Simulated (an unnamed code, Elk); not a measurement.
## LaGa2: computed DOS

```
La Ga
1.0
     4.30920    0.00000    0.00000
    -2.15460    3.73188    0.00000
     0.00000    0.00000    4.42510
La Ga
1 2
Direct
  0.00000 0.00000 0.00000
  0.66667 0.33333 0.50000
  0.33333 0.66667 0.50000
```

The cell is a measured one (Crystallography Open Database entry 8101139); the temperature and pressure of the measurement aren't taken into account, and nothing was relaxed.

No spin–orbit coupling, which matters for the heavy atoms here.

All numbers below come from Elk 11.2.3 with local patches, DFT, PBE, all-electron APW+lo, Dirac cores, scalar-relativistic bands.

Numerical set-up: a Γ-centred 8×8×7 k mesh, Fermi–Dirac smearing of 0.0544 eV, R·Kmax = 8 on the mean sphere radius, lmax = 10, no spin polarisation; local orbitals for empty d or f shells were added to the species files; the unnamed code's LAPW agrees with Elk's plain run of this crystal in finding no gap (where the two part, Elk's levels and gaps are left out).

(1) Which of the resolved shells contributes most within 0.3 eV of the Fermi level?

(2) Tabulate the density of states.

Answers

(1) La d, with 18 % of all states there; Ga p follows with 10 %.

(2) States per eV and cell, averaged over 0.4 eV, from -5.9 to 3.9 eV, with energies (bin centres) from the Fermi level; empty bins are left out. The partial columns, the largest 3 alone, are parts inside the muffin-tin spheres by angular momentum, or the part between the spheres (interstitial), summed over atoms of an element.
```json
{"E (eV)": "-5.8", "total": "0.22", "La f": "0.00", "interstitial": "0.11", "La d": "0.00"}
{"E (eV)": "-5.4", "total": "0.82", "La f": "0.00", "interstitial": "0.43", "La d": "0.02"}
{"E (eV)": "-5.0", "total": "0.93", "La f": "0.00", "interstitial": "0.48", "La d": "0.02"}
{"E (eV)": "-4.7", "total": "0.69", "La f": "0.00", "interstitial": "0.36", "La d": "0.02"}
{"E (eV)": "-4.3", "total": "0.53", "La f": "0.00", "interstitial": "0.27", "La d": "0.01"}
{"E (eV)": "-3.9", "total": "0.42", "La f": "0.00", "interstitial": "0.22", "La d": "0.01"}
{"E (eV)": "-3.5", "total": "0.36", "La f": "0.00", "interstitial": "0.19", "La d": "0.01"}
{"E (eV)": "-3.1", "total": "0.49", "La f": "0.00", "interstitial": "0.29", "La d": "0.02"}
{"E (eV)": "-2.7", "total": "0.64", "La f": "0.00", "interstitial": "0.40", "La d": "0.02"}
{"E (eV)": "-2.3", "total": "0.89", "La f": "0.01", "interstitial": "0.58", "La d": "0.04"}
{"E (eV)": "-2.0", "total": "1.95", "La f": "0.01", "interstitial": "1.26", "La d": "0.10"}
{"E (eV)": "-1.6", "total": "1.63", "La f": "0.02", "interstitial": "1.03", "La d": "0.10"}
{"E (eV)": "-1.2", "total": "1.76", "La f": "0.03", "interstitial": "1.13", "La d": "0.13"}
{"E (eV)": "-0.8", "total": "2.84", "La f": "0.04", "interstitial": "1.83", "La d": "0.29"}
{"E (eV)": "-0.4", "total": "2.74", "La f": "0.05", "interstitial": "1.78", "La d": "0.35"}
{"E (eV)": "0.0", "total": "1.93", "La f": "0.06", "interstitial": "1.25", "La d": "0.33"}
{"E (eV)": "0.4", "total": "1.34", "La f": "0.08", "interstitial": "0.83", "La d": "0.27"}
{"E (eV)": "0.7", "total": "0.52", "La f": "0.05", "interstitial": "0.30", "La d": "0.10"}
{"E (eV)": "1.1", "total": "1.62", "La f": "0.57", "interstitial": "0.69", "La d": "0.17"}
{"E (eV)": "1.5", "total": "3.95", "La f": "1.80", "interstitial": "1.42", "La d": "0.34"}
{"E (eV)": "1.9", "total": "11.48", "La f": "9.18", "interstitial": "1.69", "La d": "0.35"}
{"E (eV)": "2.3", "total": "16.97", "La f": "14.95", "interstitial": "1.51", "La d": "0.33"}
{"E (eV)": "2.7", "total": "5.44", "La f": "3.95", "interstitial": "0.80", "La d": "0.44"}
{"E (eV)": "3.1", "total": "3.33", "La f": "1.39", "interstitial": "0.95", "La d": "0.60"}
{"E (eV)": "3.4", "total": "3.19", "La f": "0.73", "interstitial": "1.20", "La d": "0.86"}
{"E (eV)": "3.8", "total": "3.26", "La f": "0.41", "interstitial": "1.37", "La d": "1.07"}
```

Wall-clock with 3 atoms in the input: unnamed code, 96 s on one thread (processor not recorded). Time covers all that its run computed. Some hosts were shared, and the unnamed code was a development build.
